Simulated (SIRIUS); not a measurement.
**HfS2 in SIRIUS: convergence with gk cutoff**

Input of the first run (gk cutoff 2 1/bohr); the others differ in this setting and in those tied to it:

sirius.json

```json
{
  "control": {
    "processing_unit": "cpu",
    "std_evp_solver_name": "lapack",
    "gen_evp_solver_name": "lapack",
    "verbosity": 2,
    "print_forces": true,
    "ortho_rf": true,
    "use_second_variation": true,
    "rmt_max": 3.0,
    "num_bands_to_print": 24,
    "save_wf": true
  },
  "parameters": {
    "electronic_structure_method": "full_potential_lapwlo",
    "xc_functionals": ["XC_GGA_X_PBE", "XC_GGA_C_PBE"],
    "core_relativity": "dirac",
    "valence_relativity": "iora",
    "num_fv_states": 37,
    "smearing": "fermi_dirac",
    "smearing_width": 0.0018374661,
    "pw_cutoff": 20,
    "gk_cutoff": 2.0,
    "lmax_apw": 10,
    "lmax_rho": 8,
    "lmax_pot": 8,
    "num_mag_dims": 0,
    "auto_rmt": 0,
    "ngridk": [8, 8, 5],
    "shiftk": [0, 0, 0],
    "num_dft_iter": 80,
    "energy_tol": 1e-07,
    "density_tol": 1e-05,
    "use_symmetry": true
  },
  "settings": {"tol_ne": 1e-10},
  "iterative_solver": {"type": "exact"},
  "mixer": {"type": "anderson", "beta": 0.5, "max_history": 8},
  "unit_cell": {
    "lattice_vectors": [[6.8779684858, 0.0, 0.0], [-3.4389842429, 5.9564954351, 0.0], [0.0, 0.0, 11.4433545989]],
    "atom_types": ["Hf", "S"],
    "atom_files": {"Hf": "Hf.json", "S": "S.json"},
    "atoms": {
      "Hf": [[0.0, 0.0, 0.0]],
      "S": [[0.3333333333, 0.6666666667, 0.23604795], [0.6666666667, 0.3333333333, 0.76395205]]
    }
  }
}
```

Contents of Hf.json:

```json
{
  "name": "hafnium",
  "symbol": "Hf",
  "number": 72,
  "mass": 178.49,
  "rmin": 1e-06,
  "rmt": 2.53,
  "nrmt": 800,
  "rinf": 17.22,
  "core": "1s2s2p3s3p3d4s4p4d",
  "valence": [
    {"basis": [{"enu": -0.06, "dme": 0, "n": 0, "auto": 0}, {"enu": -0.06, "dme": 1, "n": 0, "auto": 0}]},
    {"l": 0, "n": 1, "basis": [{"enu": 0.04, "dme": 0, "n": 0, "auto": 0}]},
    {"l": 1, "n": 2, "basis": [{"enu": 0.04, "dme": 0, "n": 0, "auto": 0}]},
    {"l": 2, "n": 3, "basis": [{"enu": 0.04, "dme": 0, "n": 0, "auto": 0}]},
    {"l": 3, "n": 4, "basis": [{"enu": 0.04, "dme": 0, "n": 0, "auto": 0}]},
    {"l": 4, "n": 5, "basis": [{"enu": 0.04, "dme": 0, "n": 0, "auto": 0}]}
  ],
  "lo": [
    {"l": 0, "basis": [{"enu": 0.04, "dme": 0, "n": 0, "auto": 0}, {"enu": 0.04, "dme": 1, "n": 0, "auto": 0}]},
    {
      "l": 0,
      "basis": [{"enu": -2.3107, "dme": 0, "n": 5, "auto": 1}, {"enu": -2.3107, "dme": 1, "n": 5, "auto": 1}]
    },
    {
      "l": 0,
      "basis": [{"enu": -2.3107, "dme": 1, "n": 5, "auto": 1}, {"enu": 0.04, "dme": 0, "n": 0, "auto": 0}]
    },
    {"l": 0, "basis": [{"enu": 0.04, "dme": 0, "n": 0, "auto": 0}, {"enu": 2.5396, "dme": 0, "n": 0, "auto": 0}]},
    {"l": 1, "basis": [{"enu": 0.04, "dme": 0, "n": 0, "auto": 0}, {"enu": 0.04, "dme": 1, "n": 0, "auto": 0}]},
    {
      "l": 1,
      "basis": [{"enu": -1.163, "dme": 0, "n": 5, "auto": 1}, {"enu": -1.163, "dme": 1, "n": 5, "auto": 1}]
    },
    {"l": 1, "basis": [{"enu": -1.163, "dme": 1, "n": 5, "auto": 1}, {"enu": 0.04, "dme": 0, "n": 0, "auto": 0}]},
    {"l": 1, "basis": [{"enu": 0.04, "dme": 0, "n": 0, "auto": 0}, {"enu": 2.9146, "dme": 0, "n": 0, "auto": 0}]},
    {"l": 2, "basis": [{"enu": 0.04, "dme": 0, "n": 0, "auto": 0}, {"enu": 0.04, "dme": 1, "n": 0, "auto": 0}]},
    {"l": 2, "basis": [{"enu": 0.04, "dme": 1, "n": 0, "auto": 0}, {"enu": 0.04, "dme": 2, "n": 0, "auto": 0}]},
    {"l": 2, "basis": [{"enu": 0.04, "dme": 0, "n": 0, "auto": 0}, {"enu": 2.4772, "dme": 0, "n": 0, "auto": 0}]},
    {"l": 3, "basis": [{"enu": 0.04, "dme": 0, "n": 0, "auto": 0}, {"enu": 0.04, "dme": 1, "n": 0, "auto": 0}]},
    {
      "l": 3,
      "basis": [{"enu": -0.4873, "dme": 0, "n": 4, "auto": 1}, {"enu": -0.4873, "dme": 1, "n": 4, "auto": 1}]
    },
    {
      "l": 3,
      "basis": [{"enu": -0.4873, "dme": 1, "n": 4, "auto": 1}, {"enu": 0.04, "dme": 0, "n": 0, "auto": 0}]
    },
    {"l": 3, "basis": [{"enu": 0.04, "dme": 0, "n": 0, "auto": 0}, {"enu": 3.6645, "dme": 0, "n": 0, "auto": 0}]},
    {"l": 4, "basis": [{"enu": 0.04, "dme": 0, "n": 0, "auto": 0}, {"enu": 0.04, "dme": 1, "n": 0, "auto": 0}]},
    {"l": 4, "basis": [{"enu": 0.04, "dme": 0, "n": 0, "auto": 0}, {"enu": 3.0396, "dme": 0, "n": 0, "auto": 0}]}
  ],
  "free_atom": [... radial grid and density of the free atom, the start of the SCF ...]
}
```

Contents of S.json:

```json
{
  "name": "sulphur",
  "symbol": "S",
  "number": 16,
  "mass": 32.065,
  "rmin": 1e-06,
  "rmt": 2.19,
  "nrmt": 800,
  "rinf": 13.52,
  "core": "1s",
  "valence": [
    {"basis": [{"enu": -0.06, "dme": 0, "n": 0, "auto": 0}, {"enu": -0.06, "dme": 1, "n": 0, "auto": 0}]},
    {"l": 0, "n": 1, "basis": [{"enu": -0.0966, "dme": 0, "n": 0, "auto": 0}]},
    {"l": 1, "n": 2, "basis": [{"enu": 0.04, "dme": 0, "n": 0, "auto": 0}]},
    {"l": 2, "n": 3, "basis": [{"enu": 0.04, "dme": 0, "n": 0, "auto": 0}]},
    {"l": 3, "n": 4, "basis": [{"enu": 0.04, "dme": 0, "n": 0, "auto": 0}]}
  ],
  "lo": [
    {
      "l": 0,
      "basis": [{"enu": -0.0966, "dme": 0, "n": 0, "auto": 0}, {"enu": -0.0966, "dme": 1, "n": 0, "auto": 0}]
    },
    {
      "l": 0,
      "basis": [{"enu": -0.0966, "dme": 1, "n": 0, "auto": 0}, {"enu": -0.0966, "dme": 2, "n": 0, "auto": 0}]
    },
    {
      "l": 0,
      "basis": [{"enu": -7.4363, "dme": 0, "n": 2, "auto": 1}, {"enu": -7.4363, "dme": 1, "n": 2, "auto": 1}]
    },
    {
      "l": 0,
      "basis": [{"enu": -0.0966, "dme": 0, "n": 0, "auto": 0}, {"enu": 2.4054, "dme": 0, "n": 0, "auto": 0}]
    },
    {"l": 1, "basis": [{"enu": 0.04, "dme": 0, "n": 0, "auto": 0}, {"enu": 0.04, "dme": 1, "n": 0, "auto": 0}]},
    {
      "l": 1,
      "basis": [{"enu": -5.4482, "dme": 0, "n": 2, "auto": 1}, {"enu": -5.4482, "dme": 1, "n": 2, "auto": 1}]
    },
    {
      "l": 1,
      "basis": [{"enu": -5.4482, "dme": 1, "n": 2, "auto": 1}, {"enu": 0.04, "dme": 0, "n": 0, "auto": 0}]
    },
    {"l": 1, "basis": [{"enu": 0.04, "dme": 0, "n": 0, "auto": 0}, {"enu": 3.8765, "dme": 0, "n": 0, "auto": 0}]},
    {"l": 2, "basis": [{"enu": 0.04, "dme": 0, "n": 0, "auto": 0}, {"enu": 0.04, "dme": 1, "n": 0, "auto": 0}]},
    {"l": 2, "basis": [{"enu": 0.04, "dme": 1, "n": 0, "auto": 0}, {"enu": 0.04, "dme": 2, "n": 0, "auto": 0}]},
    {"l": 2, "basis": [{"enu": 0.04, "dme": 0, "n": 0, "auto": 0}, {"enu": 3.2926, "dme": 0, "n": 0, "auto": 0}]},
    {"l": 3, "basis": [{"enu": 0.04, "dme": 0, "n": 0, "auto": 0}, {"enu": 0.04, "dme": 1, "n": 0, "auto": 0}]}
  ],
  "free_atom": [... radial grid and density of the free atom, the start of the SCF ...]
}
```

Contents of sirius_start.json:

```json
{
  "control": {
    "processing_unit": "cpu",
    "std_evp_solver_name": "lapack",
    "gen_evp_solver_name": "lapack",
    "verbosity": 1,
    "print_forces": false,
    "ortho_rf": true,
    "use_second_variation": true,
    "rmt_max": 3.0,
    "num_bands_to_print": 24,
    "save_wf": false
  },
  "parameters": {
    "electronic_structure_method": "full_potential_lapwlo",
    "xc_functionals": ["XC_LDA_X", "XC_LDA_C_PW"],
    "core_relativity": "dirac",
    "valence_relativity": "iora",
    "num_fv_states": 37,
    "smearing": "fermi_dirac",
    "smearing_width": 0.0055123983,
    "pw_cutoff": 20,
    "gk_cutoff": 1.6,
    "lmax_apw": 10,
    "lmax_rho": 8,
    "lmax_pot": 8,
    "num_mag_dims": 0,
    "auto_rmt": 0,
    "ngridk": [3, 3, 2],
    "shiftk": [0, 0, 0],
    "num_dft_iter": 30,
    "energy_tol": 0.01,
    "density_tol": 0.05,
    "use_symmetry": true
  },
  "settings": {"tol_ne": 1e-10},
  "iterative_solver": {"type": "exact"},
  "mixer": {"type": "anderson", "beta": 0.5, "max_history": 8},
  "unit_cell": {
    "lattice_vectors": [[6.8779684858, 0.0, 0.0], [-3.4389842429, 5.9564954351, 0.0], [0.0, 0.0, 11.4433545989]],
    "atom_types": ["Hf", "S"],
    "atom_files": {"Hf": "Hf.json", "S": "S.json"},
    "atoms": {
      "Hf": [[0.0, 0.0, 0.0]],
      "S": [[0.3333333333, 0.6666666667, 0.23604795], [0.6666666667, 0.3333333333, 0.76395205]]
    }
  }
}
```

Potentials or basis: all-electron FP-LAPW, apw+lo standard.

Launch:

```console
$ OMP_NUM_THREADS=1 sirius.scf --input=sirius_start.json --output=start.json
$ OMP_NUM_THREADS=1 sirius.scf --input=sirius.json --output=output.json --task=1
```

The cell is a database's computed one.

Hardware: 1 thread of Arm Neoverse V2, with other jobs on the host.

```tsv
gk cutoff	energy less the tightest run, at zero smearing (meV/atom)	largest force (eV/Å)	gap on the mesh (eV)	SCF cycles	CPU time (s)	peak memory (GiB)
2 1/bohr	1948.69	0.515	1.339	10	64	0.53
2.36 1/bohr	693.13	0.245	1.297	10	70	0.55
2.73 1/bohr	217.61	0.229	1.215	9	79	0.57
3.09 1/bohr	65.85	0.211	1.203	9	96	0.61
3.45 1/bohr	18.56	0.207	1.200	9	140	0.65
3.82 1/bohr	4.02	0.209	1.200	10	220	0.76
4.18 1/bohr	0.00	0.212	1.200	10	380	0.98
```

Against the tightest run, the largest force stays within 0.005 eV/Å from 3.82 1/bohr on; the gap on the mesh stays within 0.01 eV from 3.09 1/bohr on. Not settled before the last step: the energy (to 1 meV/atom). The tightest run that finished is the yardstick and may itself not be fully converged.

Caveat, for the tightest run too: spin-orbit coupling is left out, which moves the levels of the heavy elements; an odd mesh through Γ misses points on the zone boundary, where band edges often lie.
